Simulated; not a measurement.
**LaB₂Ir₃ from a semilocal functional to hybrids**

```cif
data_structure
_symmetry_space_group_name_H-M 'P6/mmm'
_symmetry_Int_Tables_number 191
_cell_length_a 5.5351
_cell_length_b 5.5351
_cell_length_c 3.1249
_cell_angle_alpha 90.000
_cell_angle_beta 90.000
_cell_angle_gamma 120.000
_cell_volume 82.91
loop_
_atom_site_label
_atom_site_type_symbol
_atom_site_symmetry_multiplicity
_atom_site_Wyckoff_symbol
_atom_site_fract_x
_atom_site_fract_y
_atom_site_fract_z
_atom_site_occupancy
La1 La 1 a 0.00000 0.00000 0.00000 1
B1 B 2 c 0.33333 0.66667 0.00000 1
Ir1 Ir 3 g 0.50000 0.00000 0.50000 1
```

All runs: unnamed code, plane waves and PAW, scalar-relativistic (no spin–orbit coupling), 4×4×6 k-mesh, Gaussian smearing of 0.05 eV, no spin polarisation. Semilocal reference PBE: gap zero (metallic on this mesh), pressure 4.1 GPa. The hybrids carry no U.

**Question.** What gap and pressure does PBE0-type hybrid with an exact-exchange fraction of 0.05 give at this geometry?

**Answer.** Gap zero (metallic on this mesh), pressure 2.9 GPa.

**Question.** And the other functionals?

**Answer.** 
| functional | gap | pressure (GPa) | stress xx / yy / zz (GPa) | cutoff (eV) | core-seconds |
| --- | --- | --- | --- | --- | --- |
| HSE06-type hybrid with an exact-exchange fraction of 0.3 | zero (metallic on this mesh) | -3.1 | -1.0 / -1.0 / -7.3 | 420 | 140 |
| CAM-B3LYP | zero (metallic on this mesh) | 2.2 | 2.7 / 2.7 / 1.3 | 420 | 210 |
| PBE0-type hybrid with an exact-exchange fraction of 0.05 | zero (metallic on this mesh) | 2.9 | 3.3 / 3.3 / 2.2 | 420 | 110 |

On shared hosts the hybrid runs at the reference's cutoff took roughly 18 to 32 times the core time of the semilocal one on the same mesh, with some more bands.

Caveats: at least one run has a pressure over 8 GPa or diagonal stresses over 5 GPa apart; core times come from shared hosts and scatter; exact exchange suits metals badly: it thins the states at the Fermi level; filled bands differ between k-points; gaps are read on a coarse mesh; stress loosely converged; the mesh of this hybrid run is coarse for a metal.

Hardware for the timed runs behind this: 8 threads of Arm Neoverse V1. The machines were shared with other jobs. The program was a development build.
